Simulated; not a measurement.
Strain and the gap of ZrSeS (P3m1)

ZrSeS (P3m1) from a database structure, relaxed with r2SCAN+rVV10. It is trigonal, P3m1 (No. 156); conventional cell a = 3.731 Å, c = 6.027 Å, 24.22 Å³ an atom. Around Zr lie 3 S at 2.56 Å and 3 Se at 2.69 Å; around Se lie 3 Zr at 2.69 Å; around S lie 3 Zr at 2.56 Å.

The axes x, y and z are those of this cell:
```
CELL_PARAMETERS angstrom
3.73077 0.00000 0.00000
-1.86539 3.23094 0.00000
0.00000 0.00000 6.02704
ATOMIC_POSITIONS crystal
Zr 0.66667 0.33333 0.01278
Se 0.33333 0.66667 0.74409
S 0.00000 0.00000 0.24313
```

Unstrained: The PBE gap is indirect, 0.613 eV (Γ to L), below the direct gap of 1.256 eV at Γ. r2SCAN gives an indirect gap of 0.925 eV, from Γ to L; the least direct gap is 1.566 eV at Γ. The HSE06 gap is indirect, 1.314 eV (Γ to L), below the direct gap of 2.045 eV at Γ. Meshes: PBE 12×12×4, r2SCAN 12×12×4, HSE06 6×6×4. Strains are changes of length per length. After each strain the atoms were relaxed again with r2SCAN+rVV10 within the symmetry that the strain leaves, so tilts or polar shifts that break it weren't tested; points keep the names that they have in the unstrained zone. The values are computed, spin-unpolarised, and not measurements.

Changes of the least gap in eV (an overlap counts as a negative gap):
```tsv
strain	volume change (%)	space group	PBE	r2SCAN	HSE06
uniaxial +3.45 % along x	+3.5	Cm	+0.086	+0.081	+0.100
isotropic +5.6 % on every length	+17.8	P3m1	+0.506	+0.497	+0.588
isotropic +2.16 % on every length	+6.6	P3m1	+0.264	+0.252	+0.305
uniaxial -4.06 % along y	-4.1	Cm	-0.452	-0.474	-0.513
```

Uniaxial +3.45 % along x, other directions held. HSE06: the gap goes from 1.314 to 1.414 eV (+0.100 eV); with r2SCAN the top three valence levels at Γ, grouped 2+1 from the top over 52 meV, become 1+1+1 over 205 meV. Stress change with PBE, compression positive: xx -3.72, yy -0.86, zz -0.39, yz +0.09 GPa.

Isotropic +5.6 % on every length. HSE06: the gap goes from 1.314 to 1.902 eV (+0.588 eV); the edges go from Γ → L to Γ–K (0.23) → L; with r2SCAN the top three valence levels at Γ, grouped 2+1 from the top over 52 meV, become 1+2 over 73 meV. Stress change with PBE, compression positive: xx -6.35, yy -6.35, zz -1.69 GPa.

Isotropic +2.16 % on every length. HSE06: the gap goes from 1.314 to 1.619 eV (+0.305 eV); with r2SCAN the top three valence levels at Γ, grouped 2+1 from the top over 52 meV, become 2+1 over 11 meV. Stress change with PBE, compression positive: xx -2.96, yy -2.96, zz -0.98 GPa. For HSE06, dE_g/d ln V = 4.8 eV over this step.

Uniaxial -4.06 % along y, other directions held. HSE06: the gap goes from 1.314 to 0.801 eV (-0.513 eV); with r2SCAN the top three valence levels at Γ, grouped 2+1 from the top over 52 meV, become 1+1+1 over 346 meV. Stress change with PBE, compression positive: xx +1.30, yy +5.27, zz +0.58, yz +0.19 GPa.

The runs are scalar-relativistic, without spin-orbit coupling.

Where an edge lies off the special points, it is a point of the mesh or the k point where a search put PBE's edge or least direct gap, reused for the other functionals, whose own edges may lie a little apart.

The meshes of the hybrids are coarse, so their gaps aren't converged to the digits shown.

The splittings at Γ are without spin-orbit coupling, which regroups them where it is of like size or larger.

Wall time of the runs with 3 atoms in the input: PBE single point (5 runs), 1.3 to 2.8 s each; r2SCAN single point (5 runs), 2.6 to 6.6 s each; HSE06 single point (5 runs), 40 to 52 s each. They ran on 4 threads of AMD EPYC 9R45 (Zen 5). Launch command: `dft run input.yaml --threads 4 --pin off --max-ram 4608MiB --backend cpu --events-out ev --progress --plain --runs-dir out`. This isn't a like-for-like benchmark. The hosts were shared, and the program was a development build.
